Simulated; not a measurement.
## Calculated with an electronic-structure code: BaIF, relaxation

Launch command:

```bash
dft run input.yaml --threads 2 --pin off --max-ram 3584MiB --backend cpu --events-out ev --progress --plain --runs-dir out
```

Input:

```yaml
crystal:
  lattice:
    - [4.65593, 0.0, 0.0]
    - [0.0, 4.65593, 0.0]
    - [0.0, 0.0, 7.965302]
  atoms:
    - { symbol: Ba, position: [0.25, 0.25, 0.1704] }
    - { symbol: Ba, position: [0.75, 0.75, 0.8296] }
    - { symbol: I, position: [0.25, 0.25, 0.6522] }
    - { symbol: I, position: [0.75, 0.75, 0.3478] }
    - { symbol: F, position: [0.75, 0.25, 0.0] }
    - { symbol: F, position: [0.25, 0.75, 0.0] }
  symmetry: { tolerance: 0.0003 }
kpoints:
  mp_grid: { grid: [6, 6, 4], shift: [0, 0, 0] }
magnetization:
  spin_polarized: false
scf:
  occupations: { method: fermi_dirac }
  lower_state_search: "off"
hamiltonian:
  pseudopotentials: { kind: paw }
  xc: pbe
basis:
  ecutwfc: 420
  fft_grid_basis: typed
relax:
  max_steps: 40
  cell: { p_target: 0.0 }
output:
  forces: true
  stress: true
  eigenvalues: true
  bader: true
  populations: true
  elf: true
  write_potential: true
  volumetric_format: npy
  dos:
    e_range: [-12, 8]
    de: 0.05
    projected: { site_lists: { Ba: [Ba], F: [F], I: [I] } }
checkpoint:
  read: saved_state
```

Origin of the cell: a database entry, scaled a little.

The smearing width isn't typed, so it takes its default of 0.1 eV.

The saved state is a converged single point of the same cell.

Steps («new basis» is an SCF on plane waves selected anew at the same cell):

```
step  ΔF (meV/atom)  max force component (eV/Å)  P (GPa)  volume (Å³)  SCF iterations   step was
   1            0.0                       0.064     1.20       172.67               5   accepted
   2           -1.5                       0.115    -0.45       179.89               6   accepted
   3           -2.7                       0.031    -0.01       178.32               6   accepted
   4           -3.0                       0.034    -0.05       178.97               6   accepted
   5           -3.3                       0.006     0.01       179.23               6   accepted
   6           -3.2                       0.003    -0.01       179.62               8   accepted
   7           -4.8                       0.003     0.09       179.62               7  new basis
   8           -4.8                       0.003     0.03       180.72               6   accepted
   9           -4.8                       0.002     0.00       181.18               7   accepted
  10           -5.0                       0.002     0.01       181.18               6  new basis
```

The starting structure.

Space group P4/nmm (No. 129); the run's cell has a = 4.656 Å, b = 4.656 Å, c = 7.965 Å, α = 90.00°, β = 90.00°, γ = 90.00°. Shortest distances: Ba–F 2.69 Å, F–F 3.29 Å, Ba–I 3.58 Å.

After:

Space group P4/nmm (No. 129); the run's cell has a = 4.650 Å, b = 4.650 Å, c = 8.380 Å, α = 90.00°, β = 90.00°, γ = 90.00°. Shortest distances: Ba–F 2.71 Å, F–F 3.29 Å.

```yaml
crystal:
  lattice:
    - [4.64977, 0.00000, 0.00000]
    - [0.00000, 4.64977, 0.00000]
    - [0.00000, 0.00000, 8.38029]
  atoms:
    - { symbol: Ba, position: [0.25000, 0.25000, 0.16623] }
    - { symbol: Ba, position: [0.75000, 0.75000, 0.83377] }
    - { symbol: I, position: [0.25000, 0.25000, 0.65508] }
    - { symbol: I, position: [0.75000, 0.75000, 0.34492] }
    - { symbol: F, position: [0.75000, 0.25000, 0.00000] }
    - { symbol: F, position: [0.25000, 0.75000, 0.00000] }
```

* Free energy lowered by: 5.0 meV/atom
* Volume change: 4.93 %
* Final pressure: 0.01 GPa
* Relaxation steps listed: 10
* Formation energy (elements under the same functional, gases as molecules, uncorrected): -2.898 eV/atom

Caveats: no spin-orbit coupling, though heavy elements are present; the relaxation held the start's symmetry, so the end may be a saddle point.

It ran for 86 s on 2 threads of AMD EPYC 7R13 Processor (Zen 3) (shared host), peak memory 0.63 GiB, from a saved density.
